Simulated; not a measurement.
Input and command of a calculation (plane waves; scalar-relativistic PAW potentials unless the input names others):

```yaml
crystal:
  lattice:
    - [2.47879315, 0.0, 0.0]
    - [0.0, 2.47879315, 0.0]
    - [0.0, 0.0, 3.6459436]
  atoms:
    - { symbol: Zr, position: [0.5, 0.5, 0.5] }
    - { symbol: Ti, position: [0.0, 0.0, 0.0] }
basis:
  ecutwfc: 420
kpoints:
  mp_grid: { grid: [14, 14, 10] }
hamiltonian:
  xc: pbesol
scf:
  occupations: { method: gaussian, width: 0.1 }
  max_iter: 60
output:
  forces: true
  eigenvalues: true
  stress: true
```

```bash
dft run input.yaml --threads 1 --pin off --max-ram 1331MiB --backend cpu --events-out ev --progress --plain --runs-dir out
```

Abridged log:
```
Basis set: ecut = 420 eV, 421 PW (Γ), exchange–correlation on 36×36×50 points (8 copies of the dense FFT grid, shifted against one another)
Bands: 16, of which v1, the nominal top of the filled ones, is band 12 counted from 1 (11 counted from 0)
Symmetry: 16 space group operations
k-points: 216 of 1960
SCF iter   1: F=—  HF=-6597.604179 eV  |F-HF|=—  |Δ(HF+E_count)|=         —  Δρ=4.55e-2  dr2=5.78e-1  ethr=1.77e-3  ⟨swp⟩=5.0  Hψ=15287  notcnv=0
SCF iter   2: F=—  HF=-6597.553603 eV  |F-HF|=—  |Δ(HF+E_count)|=   5.06e-2  Δρ=3.04e-2  dr2=3.00e-1  ethr=1.77e-3  ⟨swp⟩=2.0  Hψ=5959  notcnv=0  defer=2
SCF iter   3: F=—  HF=-6597.503342 eV  |F-HF|=—  |Δ(HF+E_count)|=   5.03e-2  Δρ=3.47e-3  dr2=2.07e-3  ethr=1.25e-3  ⟨swp⟩=2.0  Hψ=4960  notcnv=0  defer=2
SCF iter   4: F=—  HF=-6597.502757 eV  |F-HF|=—  |Δ(HF+E_count)|=   5.85e-4  Δρ=8.96e-4  dr2=1.74e-4  ethr=8.63e-6  ⟨swp⟩=2.0  Hψ=5912  notcnv=0  defer=2
SCF iter   5: F=—  HF=-6597.502717 eV  |F-HF|=—  |Δ(HF+E_count)|=   4.07e-5  Δρ=2.79e-4  dr2=1.01e-5  ethr=7.26e-7  ⟨swp⟩=2.8  Hψ=5621  notcnv=0  defer=2
SCF iter   6: F=—  HF=-6597.502676 eV  |F-HF|=—  |Δ(HF+E_count)|=   4.09e-5  Δρ=4.82e-5  dr2=2.92e-7  ethr=4.19e-8  ⟨swp⟩=2.1  Hψ=5070  notcnv=0  defer=2
SCF iter   7: F=-6597.502676 eV  HF=-6597.502676 eV  |F-HF|=4.05e-10  |Δ(HF+E_count)|=   3.20e-8  Δρ=5.26e-6  dr2=2.95e-9  ethr=4.17e-10  ⟨swp⟩=5.2  Hψ=14858  notcnv=0
SCF 1 converged in 7 iterations: F = -6597.502676 eV  dr2 = 2.95e-9
SCF converged after 7 iterations
Free energy (F): -6597.502676 eV
Harris-Foulkes:  -6597.502676 eV  (|F-HF|=4.05e-10)
Internal energy: -6597.497310 eV  (E = F + TS)
E sigma→0 (E₀):  -6597.499993 eV
Entropy (-TS):   -0.005366 eV (-2.683 meV/atom)
Fermi energy:    26.032436 eV
--- Forces (eV/Å), atoms counted from 1 ---
  atom   1  Zr     0.00000000     0.00000000     0.00000000
  atom   2  Ti     0.00000000     0.00000000     0.00000000
--- Stress (GPa, compression-positive) ---
      139.887985       0.000000       0.000000
        0.000000     139.887985       0.000000
        0.000000       0.000000     139.221933
  P = ⅓ Tr σ = 139.6660 GPa (1396.660 kbar)
```

**Question.** The run was meant for a cell not far from equilibrium. Find the fault.

**Answer.** The fault is a lattice far too small (lattice vectors times 0.800). Setting it back cures it. The run converged all the same, with an energy at zero smearing 2.3 eV/atom above the reference's, pressure 139.67 GPa, largest force 0.000 eV/Å, no gap on the mesh, so convergence alone doesn't show that an input is right. A reference run of the cell with lattice vectors 3.0985 0.0000 0.0000; 0.0000 3.0985 0.0000; 0.0000 0.0000 4.5574 Å and the atoms in their places converged with pressure -9.78 GPa, largest force 0.000 eV/Å, no gap on the mesh.

Of two timed runs behind this (inputs of 2 atoms), the shorter needed 6.1 s of wall time and the longer 8 s, on one thread (processor not recorded). For example: PBEsol single point, 8 s. The program was a development build.
